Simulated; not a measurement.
# CuPt (R-3m): a series of runs

One crystal, CuPt, is run at these levels: LDA; tasks: single point, equation of state.

All numbers are computed with an electronic-structure code; they aren't measurements. Logs are shortened: lines on timing, memory, paths and dates and some standing lists are left out, and cuts for length are marked.

**1. The crystal as given**

The structure is trigonal, space group R-3m (No. 166). The conventional cell has a = 2.725 Å, b = 2.725 Å, c = 12.733 Å, α = 90.00°, β = 90.00°, γ = 120.00°. Around Pt (site symmetry -3m) lie 6 Cu at 2.64 Å and 6 Pt at 2.72 Å. Around Cu (site symmetry -3m) lie 6 Pt at 2.64 Å and 6 Cu at 2.72 Å.

The cell comes from a database or a generator and needn't be the stable form of this composition.

**2. Single point, LDA, 12.82 Å³/atom (volume scaled by 0.94)**

input.yaml reads:

```yaml
crystal:
  lattice:
    - [1.3344871883, 0.7704665374, 4.1578091473]
    - [-1.3344871883, 0.7704665374, 4.1578091473]
    - [0.0, -1.5409330749, 4.1578091473]
  atoms:
    - { symbol: Pt, position: [0.5, 0.5, 0.5] }
    - { symbol: Cu, position: [0.0, 0.0, 0.0] }
kpoints:
  mp_grid: { grid: [11, 11, 11] }
scf:
  occupations: { method: fermi_dirac, width: 0.05 }
hamiltonian:
  xc: lda
  pseudopotentials: { kind: all_electron, lapw: { basis_error: 0.001 } }
output:
  forces: true
  stress: true
  eigenvalues: true
```

Potentials or basis: all-electron LAPW, scalar-relativistic.

Started as:

```bash
dft run input.yaml --threads 1 --pin off --max-ram 3072MiB --backend cpu --events-out ev --progress --plain --runs-dir out
```

Log:

```text
Warning: RAYON_NUM_THREADS=1 ignored (pool sized by the plan → 1); use --threads N
LAPW: plane waves up to 8.902 Å⁻¹, error target 1.0e-3 eV per atom; small_component_spin mean_spin; Cu in spheres of 1.265 Å, 19 of its electrons in bands, Dirac shells []; Pt in spheres of 1.323 Å, 42 of its electrons in bands, Dirac shells [] (how accurate: hamiltonian.pseudopotentials.lapw.basis_error, Limitations)
Engine: dft, aarch64-unknown-linux-gnu
Pseudopotentials: kind: all_electron
Pseudopotential: Pt, LAPW, valence charge 42, lapw/all_electron/scalar/gaussian/Pt, Koelling and Harmon's equation, gaussian nucleus
Pseudopotential: Cu, LAPW, valence charge 19, lapw/all_electron/scalar/gaussian/Cu, Koelling and Harmon's equation, gaussian nucleus
Functional definition: SPW92
  exchange = slater_x
  correlation = pw_c
Crystal: 2 atoms, lattice volume = 25.650 Å³
Basis set: ecut = 301.93067063784946 eV, 299 PW (Γ), FFT grids on a1−a3, a2−a3, a3, exchange–correlation at level 2
Bands: 37, of which v1, the nominal top of the filled ones, is band 31 counted from 1 (30 counted from 0)
Symmetry: 12 space group operations
Space group: R-3m (ITA 166), of the structure as read, at distance tolerance 2.9e-5 Å
k-points: 146 of 1331
Non-local potential: Pt, projectors of the file, none
Non-local potential: Cu, projectors of the file, none
Initial density: superposition of atomic densities (chi_scale 0.1, normalization cell, long waves kept (reshape's long-wave potential 0.00 eV rms))
Initial wavefunctions: plane waves of lowest kinetic energy (no species holds an atomic orbital)
Functional: x = slater, c = lda
iter 1 solved again at ethr=5.93e-4 eV; its pass at ethr=1.00e-1 eV (dr2=3.61e-1 eV) is discarded
SCF iter   1: F=—  HF=-545645.991381 eV  |F-HF|=—  |Δ(HF+E_count)|=         —  Δρ=4.50e-2  dr2=3.62e-1  ethr=5.93e-4  ⟨swp⟩=2.4  Hψ=34582  notcnv=0
preconditioner: auto → Kerker (q_TF=auto, 3.152 Å⁻¹)  [metal: Δε(μ)=0.010 eV  Ē_g=13.024 eV  σ=0.050 eV  W_gap=0.05  n_scr=16 (ndim 8)  ℏωp=33.6 eV  f_vac=0.000  D(μ)=1.45/eV (n_scr^D=16)]
SCF iter   2: F=—  HF=-545647.392309 eV  |F-HF|=—  |Δ(HF+E_count)|=    1.40e0  Δρ=4.35e-2  dr2=1.06e0  ethr=5.93e-4  ⟨swp⟩=3.0  Hψ=17866  notcnv=0
SCF iter   3: F=—  HF=-545644.892498 eV  |F-HF|=—  |Δ(HF+E_count)|=    2.50e0  Δρ=1.52e-2  dr2=1.01e-1  ethr=5.93e-4  ⟨swp⟩=2.5  Hψ=15895  notcnv=0
SCF iter   4: F=—  HF=-545644.739932 eV  |F-HF|=—  |Δ(HF+E_count)|=   1.53e-1  Δρ=1.12e-2  dr2=4.80e-2  ethr=1.65e-4  ⟨swp⟩=2.0  Hψ=16509  notcnv=0
iter 5 solved again at ethr=7.77e-6 eV; its pass at ethr=7.88e-5 eV (dr2=4.74e-3 eV) is discarded
SCF iter   5: F=—  HF=-545644.708730 eV  |F-HF|=—  |Δ(HF+E_count)|=         —  Δρ=4.31e-3  dr2=4.74e-3  ethr=7.77e-6  ⟨swp⟩=2.0  Hψ=26591  notcnv=0
the basis was enlarged: its passes take 270.5 KiB over the memory plan, 1 of 1 planned eigensolver slots
SCF iter   6: F=—  HF=-545644.707554 eV  |F-HF|=—  |Δ(HF+E_count)|=   1.18e-3  Δρ=2.51e-3  dr2=1.58e-3  ethr=7.77e-6  ⟨swp⟩=2.0  Hψ=15621  notcnv=0
SCF iter   7: F=—  HF=-545644.706861 eV  |F-HF|=—  |Δ(HF+E_count)|=   6.93e-4  Δρ=6.33e-4  dr2=1.02e-4  ethr=2.59e-6  ⟨swp⟩=2.0  Hψ=15597  notcnv=0
SCF iter   8: F=—  HF=-545644.706945 eV  |F-HF|=—  |Δ(HF+E_count)|=   8.47e-5  Δρ=4.96e-4  dr2=1.35e-4  ethr=1.68e-7  ⟨swp⟩=2.0  Hψ=15621  notcnv=0
SCF iter   9: F=—  HF=-545644.706833 eV  |F-HF|=—  |Δ(HF+E_count)|=   1.13e-4  Δρ=8.10e-5  dr2=2.63e-6  ethr=1.68e-7  ⟨swp⟩=2.0  Hψ=15621  notcnv=0
SCF iter  10: F=—  HF=-545644.706830 eV  |F-HF|=—  |Δ(HF+E_count)|=   2.16e-6  Δρ=2.08e-5  dr2=1.63e-7  ethr=4.32e-9  ⟨swp⟩=2.0  Hψ=15621  notcnv=0
SCF iter  11: F=-545644.706830 eV  HF=-545644.706830 eV  |F-HF|=5.47e-9  |Δ(HF+E_count)|=   4.56e-8  Δρ=6.88e-6  dr2=1.22e-8  ethr=2.67e-10  ⟨swp⟩=2.0  Hψ=15621  notcnv=0
SCF 1 converged in 11 iterations: F = -545644.706830 eV  dr2 = 1.22e-8
SCF converged after 11 iterations
Free energy (F): -545644.706830 eV
Harris-Foulkes:  -545644.706830 eV  (|F-HF|=5.47e-9)
Internal energy: -545644.697448 eV  (E = F + TS)
E sigma→0 (E₀):  -545644.702139 eV
Entropy (-TS):   -0.009383 eV (-4.691 meV/atom)
Fermi energy:    24.288512 eV
--- Per-component energies (eV) ---
  E_band       = -3703.828483
  E_kinetic    = 614139.561454
  E_xc         = -11185.369263
  E_electrostatic = -1148598.889639  (all electrons and nuclei)
  E_smearing   = -0.009383  (= −TS)
  E_closure    = 0.000000  (closes the sum)
  E_atoms      = -545632.109050  (free atoms, spherical and without spin; not in F)
  Σ components = -545644.706830   (vs F -545644.706830, Δ=0.00e0)
  Basis errors (estimates in eV, not in F): energy 2.5e-4 per atom: plane waves 2.1e-4 (1.1e-4 summed), levels above the bands 1.1e-142, relativity 7.0e-9, radial functions 4.9e-5, core shells 4.6e-7; eigenvalues (radial functions only) 1.6e-6; not estimated: angular momenta, meshes, grids; target (lapw.basis_error) 1.0e-3; muffin-tin radii Cu 1.265 Å, Pt 1.323 Å
--- Forces (eV/Å), atoms counted from 1 ---
  atom   1  Pt     0.00000000     0.00000000    -0.00000000
  atom   2  Cu     0.00000000     0.00000000    -0.00000000
  max |Σ_I F_I| component: 2.84e-29 eV/Å
--- Stress (GPa, compression-positive) ---
        5.378337       0.000000       0.000000
        0.000000       5.378337       0.000000
        0.000000       0.000000       3.981747
  P = ⅓ Tr σ = 4.9128 GPa (49.128 kbar)
--- Band table (eV; the first three rows and the last of 146) ---
  k-point 0: bands = ["-278.5587", "-278.5587", "-278.5099", "-278.4922", "-278.4922", "-87.0978", "-74.2173", "-44.9695", "-44.8820", "-44.8820", "-42.7929", "-42.7846", "-42.7241", "-42.7241", "-42.7164", "-42.7118", "-42.7118", "-28.2594", "-28.1446", "-28.1446", "14.0962", "17.6413", "20.3954", "20.3954", "21.3065", "21.3065", "21.5227", "22.4824", "22.4824", "24.0711", "24.0711", "24.1139", "30.7016", "39.7552", "43.1241", "43.3788", "43.3788"]
  k-point 1: bands = ["-278.5587", "-278.5587", "-278.5099", "-278.4922", "-278.4922", "-87.0974", "-74.2143", "-44.9690", "-44.8860", "-44.8830", "-42.7926", "-42.7850", "-42.7241", "-42.7240", "-42.7163", "-42.7120", "-42.7119", "-28.2538", "-28.1894", "-28.1555", "14.4134", "17.8657", "20.2240", "20.6146", "21.1513", "21.3715", "21.5773", "22.3602", "22.5221", "22.6897", "23.9737", "25.7720", "30.7751", "40.1746", "41.6857", "43.0271", "43.0477"]
  k-point 2: bands = ["-278.5587", "-278.5587", "-278.5099", "-278.4922", "-278.4922", "-87.0963", "-74.2060", "-44.9676", "-44.8969", "-44.8858", "-42.7919", "-42.7862", "-42.7242", "-42.7237", "-42.7160", "-42.7125", "-42.7120", "-28.3086", "-28.2386", "-28.1844", "15.2963", "18.4261", "19.8877", "20.6030", "21.1520", "21.5894", "21.6673", "21.7381", "22.2738", "22.6907", "23.7126", "27.3929", "31.1662", "38.0091", "41.4236", "42.1890", "42.6417"]
  k-point 145: bands = ["-278.5587", "-278.5587", "-278.5099", "-278.4922", "-278.4922", "-87.0974", "-74.2143", "-44.9683", "-44.8860", "-44.8830", "-42.7927", "-42.7850", "-42.7241", "-42.7240", "-42.7163", "-42.7120", "-42.7119", "-28.2574", "-28.1895", "-28.1556", "15.8201", "17.6738", "20.1831", "20.3851", "20.9553", "21.2778", "21.7146", "21.7987", "22.1589", "22.2928", "23.3375", "23.5679", "37.5717", "40.2965", "40.7609", "43.0044", "43.6190"]
```

It took 96 s on 1 thread of Arm Neoverse N1, shared host; peak memory 0.65 GiB.

Results:

- Free energy: -545644.7068 eV
- Pressure: 4.9 GPa
- Band gap on the k mesh: none (metal or under the smearing width)

**3. Single point, LDA, 13.10 Å³/atom (volume scaled by 0.96)**

input.yaml, as its differences from that of step 2:

```diff
@@ -2,5 +2,5 @@
   lattice:
-    - [1.3344871883, 0.7704665374, 4.1578091473]
-    - [-1.3344871883, 0.7704665374, 4.1578091473]
-    - [0.0, -1.5409330749, 4.1578091473]
+    - [1.3438852951, 0.7758925369, 4.1870904581]
+    - [-1.3438852951, 0.7758925369, 4.1870904581]
+    - [0.0, -1.5517850738, 4.1870904581]
   atoms:
```

Potentials or basis: all-electron LAPW, scalar-relativistic.

Started as:

```bash
dft run input.yaml --threads 1 --pin off --max-ram 3072MiB --backend cpu --events-out ev --progress --plain --runs-dir out
```

Run time: 95 s. Hardware: 1 thread of Arm Neoverse N1, shared host; peak memory 0.64 GiB.

The run converged. Its results:

| Item | Value |
| --- | --- |
| Free energy | -545644.7140 eV |
| Pressure | -0.6 GPa |
| Band gap on the k mesh | none (metal or under the smearing width) |

**4. Single point, LDA, 13.37 Å³/atom (volume scaled by 0.98)**

input.yaml, as its differences from that of step 3:

```diff
@@ -2,5 +2,5 @@
   lattice:
-    - [1.3438852951, 0.7758925369, 4.1870904581]
-    - [-1.3438852951, 0.7758925369, 4.1870904581]
-    - [0.0, -1.5517850738, 4.1870904581]
+    - [1.3531537624, 0.781243689, 4.2159678566]
+    - [-1.3531537624, 0.781243689, 4.2159678566]
+    - [0.0, -1.562487378, 4.2159678566]
   atoms:
```

Started as:

```bash
dft run input.yaml --threads 1 --pin off --max-ram 3072MiB --backend cpu --events-out ev --progress --plain --runs-dir out
```

Wall time 95 s (1 thread of Arm Neoverse N1, shared host); peak memory 0.64 GiB.

Results (log left out):

* Free energy: -545644.7038 eV
* Pressure: -5.4 GPa
* Band gap on the k mesh: none (metal or under the smearing width)

**5. Single point, LDA, 13.64 Å³/atom**

input.yaml, as its differences from that of step 4:

```diff
@@ -2,5 +2,5 @@
   lattice:
-    - [1.3531537624, 0.781243689, 4.2159678566]
-    - [-1.3531537624, 0.781243689, 4.2159678566]
-    - [0.0, -1.562487378, 4.2159678566]
+    - [1.3622969706, 0.7865225227, 4.24445499]
+    - [-1.3622969706, 0.7865225227, 4.24445499]
+    - [0.0, -1.5730450454, 4.24445499]
   atoms:
```

Started as:

```bash
dft run input.yaml --threads 1 --pin off --max-ram 3072MiB --backend cpu --events-out ev --progress --plain --runs-dir out
```

Wall time 100 s (1 thread of Arm Neoverse N1, shared host); peak memory 0.64 GiB.

It converged, with:

| Property | Result |
| --- | --- |
| Free energy | -545644.6781 eV |
| Pressure | -9.6 GPa |
| Band gap on the k mesh | none (metal or under the smearing width) |

**6. Single point, LDA, 13.92 Å³/atom (volume scaled by 1.02)**

input.yaml, as its differences from that of step 5:

```diff
@@ -2,5 +2,5 @@
   lattice:
-    - [1.3622969706, 0.7865225227, 4.24445499]
-    - [-1.3622969706, 0.7865225227, 4.24445499]
-    - [0.0, -1.5730450454, 4.24445499]
+    - [1.3713190678, 0.7917314329, 4.2725647826]
+    - [-1.3713190678, 0.7917314329, 4.2725647826]
+    - [0.0, -1.5834628659, 4.2725647826]
   atoms:
```

Potentials or basis: all-electron LAPW, scalar-relativistic.

Started as:

```bash
dft run input.yaml --threads 1 --pin off --max-ram 3072MiB --backend cpu --events-out ev --progress --plain --runs-dir out
```

Run time: 100 s. Hardware: 1 thread of Arm Neoverse N1, shared host; peak memory 0.64 GiB.

It converged, with:

| Property | Result |
| --- | --- |
| Free energy | -545644.6390 eV |
| Pressure | -13.3 GPa |
| Band gap on the k mesh | none (metal or under the smearing width) |

**7. Single point, LDA, 14.19 Å³/atom (volume scaled by 1.04)**

input.yaml, as its differences from that of step 6:

```diff
@@ -2,5 +2,5 @@
   lattice:
-    - [1.3713190678, 0.7917314329, 4.2725647826]
-    - [-1.3713190678, 0.7917314329, 4.2725647826]
-    - [0.0, -1.5834628659, 4.2725647826]
+    - [1.3802239866, 0.7968726902, 4.3003094872]
+    - [-1.3802239866, 0.7968726902, 4.3003094872]
+    - [0.0, -1.5937453804, 4.3003094872]
   atoms:
```

Started as:

```bash
dft run input.yaml --threads 1 --pin off --max-ram 3072MiB --backend cpu --events-out ev --progress --plain --runs-dir out
```

Wall time 98 s (1 thread of Arm Neoverse N1, shared host); peak memory 0.64 GiB.

Results (log left out):

```yaml
Free_energy: -545644.5881 eV
Pressure: -16.5 GPa
Band_gap_on_the_k_mesh: none (metal or under the smearing width)
```

**8. Single point, LDA, 14.46 Å³/atom (volume scaled by 1.06)**

input.yaml, as its differences from that of step 7:

```diff
@@ -2,5 +2,5 @@
   lattice:
-    - [1.3802239866, 0.7968726902, 4.3003094872]
-    - [-1.3802239866, 0.7968726902, 4.3003094872]
-    - [0.0, -1.5937453804, 4.3003094872]
+    - [1.3890154592, 0.8019484493, 4.327700732]
+    - [-1.3890154592, 0.8019484493, 4.327700732]
+    - [0.0, -1.6038968985, 4.327700732]
   atoms:
```

Started as:

```bash
dft run input.yaml --threads 1 --pin off --max-ram 3072MiB --backend cpu --events-out ev --progress --plain --runs-dir out
```

It took 1.7 min on 1 thread of Arm Neoverse N1, shared host; peak memory 0.64 GiB.

Results (log left out):

```yaml
Free_energy: -545644.5269 eV
Pressure: -19.4 GPa
Band_gap_on_the_k_mesh: none (metal or under the smearing width)
```

**9. Equation of state, LDA**

Potentials or basis: all-electron LAPW, scalar-relativistic.

This step only gathers the single runs of the series.

What came out:

- Equilibrium volume: 13.07 Å³/atom
- Bulk modulus at fixed shape and positions: 249 GPa
- Pressure derivative of the bulk modulus: 5.2

Energy against volume, from the lowest point:
| volume (Å³/atom) | energy (meV/atom) |
| --- | --- |
| 12.825 | 3.60 |
| 13.098 | 0.00 |
| 13.371 | 5.14 |
| 13.644 | 17.95 |
| 13.916 | 37.50 |
| 14.189 | 62.95 |
| 14.462 | 93.57 |

Caveat: the cell was scaled at fixed shape and fractional positions, which overstates the stiffness of a crystal with free parameters, most of all of layers and chains.
